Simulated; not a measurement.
The system is TiAs.

```
As Ti
1.0
     3.65000    0.00000    0.00000
    -1.82500    3.16099    0.00000
     0.00000    0.00000   12.30000
As Ti
4 4
Direct
  0.66667 0.33333 0.25000
  0.33333 0.66667 0.75000
  0.00000 0.00000 0.50000
  0.00000 0.00000 0.00000
  0.66667 0.33333 0.87500
  0.33333 0.66667 0.37500
  0.66667 0.33333 0.62500
  0.33333 0.66667 0.12500
```

| Property | Result |
| --- | --- |
| Program | unnamed code |
| Task | single point |
| Functional | PBEsol |
| Potentials or basis | built-in PAW |
| Cutoff | 420 eV (not typed: the program's choice for these potentials) |
| k mesh | 8 × 8 × 3 |
| Occupations | fermi-dirac, width 0.05 eV |
| Spin | no spin polarisation |

On this cell: pressure -5.9 GPa; largest force 0.891 eV/Å; band gap on the k mesh none (metal or under the smearing width).

The same run follows on a disturbed copy (atoms moved at random, drawn with an rms of 0.05 Å):

```
CELL_PARAMETERS angstrom
3.65000 0.00000 0.00000
-1.82500 3.16099 0.00000
0.00000 0.00000 12.30000
ATOMIC_POSITIONS crystal
As 0.66209 0.32794 0.25152
As 0.32994 0.66828 0.75022
As 0.99782 0.01122 0.50084
As 0.98616 0.99773 0.99872
Ti 0.67058 0.33171 0.87324
Ti 0.33038 0.66071 0.37682
Ti 0.67779 0.32802 0.62563
Ti 0.33300 0.66736 0.12117
```

**Question.** What changes?

**Answer.** The energy (extrapolated to zero smearing) moves by +3.8 meV/atom; pressure -5.8 GPa; largest force 1.144 eV/Å; band gap on the k mesh none (metal or under the smearing width).

Forces on the atoms (eV/Å):
```
As   0.004  0.079 -0.276
As   0.301 -0.081 -0.071
As   0.456 -0.481  0.036
As   0.459  0.045 -0.061
Ti  -0.322  0.017  1.067
Ti  -0.155  0.242  0.706
Ti  -0.539  0.290 -0.966
Ti  -0.204 -0.111 -0.436
```

Stress tensor (GPa, compression positive):
```
-5.72  0.19 -0.04
 0.19 -5.45 -0.01
-0.04 -0.01 -6.34
```

Caveats: the PAW data sets come from PBE, with cores solved anew for the run's functional, which leaves a small shift of forces and pressure.

Run times: of two timed runs behind this (PBEsol single point; inputs of 8 atoms), the shorter took 1.7 s of wall time and the longer 12 s, on 4 threads of Intel Xeon 6975P-C (Granite Rapids). Launch command: `dft run input.yaml --threads 4 --pin off --max-ram 11264MiB --backend cpu --events-out ev --progress --plain --runs-dir out`. The hosts were shared, and the program was a development build.
